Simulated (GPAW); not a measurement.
## GdSe in GPAW: convergence with density grid spacing (A)

Input of the first run (density grid spacing (A) 0.24); the others differ in this setting and in those tied to it:

run.py

```python
from ase.dft.bandgap import bandgap
from ase.io import read, write
from ase.units import GPa
from gpaw import GPAW, PW

atoms = read('GdSe.xyz')
atoms.set_initial_magnetic_moments([7.0, 0.0])

calc = GPAW(mode=PW(800),
            h=0.24,
            xc='MGGA_X_R2SCAN+MGGA_C_R2SCAN',
            kpts={'size': (6, 6, 6), 'gamma': True},
            occupations={'name': 'fermi-dirac', 'width': 0.05},
            nbands=25,
            convergence={'density': 1e-05, 'energy': 1e-05},
            maxiter=100,
            txt='gpaw.txt')
atoms.calc = calc
energy = atoms.get_potential_energy()
forces = atoms.get_forces()
stress = atoms.get_stress()
calc.write('gs.gpw')
write('result.traj', atoms)
print(f'Energy: {energy:.6f} eV')
print('Forces (eV/A):')
print(forces.round(4))
print('Stress (GPa):', (stress / GPa).round(3))
print('Moments:', calc.get_magnetic_moments().round(3))
print('Fermi level:', round(calc.get_fermi_level(), 4), 'eV')
print(f'Gap: {bandgap(calc)[0]:.4f} eV, direct: {bandgap(calc, direct=True)[0]:.4f} eV')
```

File GdSe.xyz:

```xyz
2
Lattice="0.0000000000 2.8855000000 2.8855000000 2.8855000000 0.0000000000 2.8855000000 2.8855000000 2.8855000000 0.0000000000" Properties=species:S:1:pos:R:3 pbc="T T T"
Gd     0.0000000000      0.0000000000      0.0000000000
Se     2.8855000000      2.8855000000      2.8855000000
```

Potentials or basis: GPAW PAW data sets (gpaw-data 1.2.1), pw.

The run is started by

```sh
$ OMP_NUM_THREADS=1 python run.py
```

Hardware: 1 thread of Arm Neoverse V1, on a shared host.

```csv
density grid spacing (A),"energy less the tightest run, at zero smearing (meV/atom)",SCF cycles,CPU time (s),peak memory (GiB)
0.24,1.41,18,110,0.99
0.2,0.92,18,150,1
0.17,0.35,18,160,1
0.15,0.19,18,270,1
0.13,0.10,18,260,1.1
0.11,0.00,18,660,1.2
0.09,timed out after 770 s,-,-,-
```

Against the tightest run, the energy stays within 1 meV/atom from 0.2 on. The tightest run that finished is the yardstick and may itself not be fully converged.

Caveat, for the tightest run too: one-centre terms of the f shell are cut off; the PAW data sets were made with another functional, which shifts forces and pressure a little; spin-orbit coupling is left out, which moves the levels of the heavy elements; a cell with one magnetic atom can't hold antiferromagnetic order, which such compounds often take; without U or exact exchange the f levels are misplaced, which can shift volumes. The state reached can hang on the start; a lower one may exist.
